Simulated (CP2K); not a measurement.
TiRh:

```xyz
2
Lattice="2.9880 0.0000 0.0000 0.0000 2.9880 0.0000 0.0000 0.0000 3.3500" Properties=species:S:1:pos:R:3 pbc="T T T"
Rh    0.0000    0.0000    0.0000
Ti    1.4940    1.4940    1.6750
```

Program: CP2K 2026.2. Alike in all runs: potentials or basis POTENTIAL_UZH Rh GTH-PBE-q17, Ti GTH-PBE-q12; TZVP-MOLOPT-PBE-GTH basis; no spin polarisation; cell as given; k mesh 9 × 9 × 8; smearing fermi-dirac 0.05 eV.

Question: Order these runs on this cell by their pressure, lowest first.
A. level PBE
B. level OLYP
C. level revPBE
D. level r2SCAN; points a segment of the path (NPOINTS) 8; bands added on the path 4
E. level LDA; points a segment of the path (NPOINTS) 8; bands added on the path 4

Answer: E (-10.6 GPa), D (-2.6 GPa), B (-0.4 GPa), A (1.3 GPa), C (4.0 GPa).

Caveats: the basis of atomic orbitals isn't converged, which shifts pressures, moduli and gaps; the potentials were made for another functional, which shifts forces and pressure (some runs).

Timing: 5 timed runs behind this (inputs of 2 atoms) needed 1.7 to 3.7 min of wall time each (median 1.7 min), on one thread of Arm Neoverse V2. For example: PBE single point, 1.7 min; r2SCAN band structure, 3.7 min. The times give a sense of scale, and aren't a controlled comparison. The hosts were shared with other jobs.
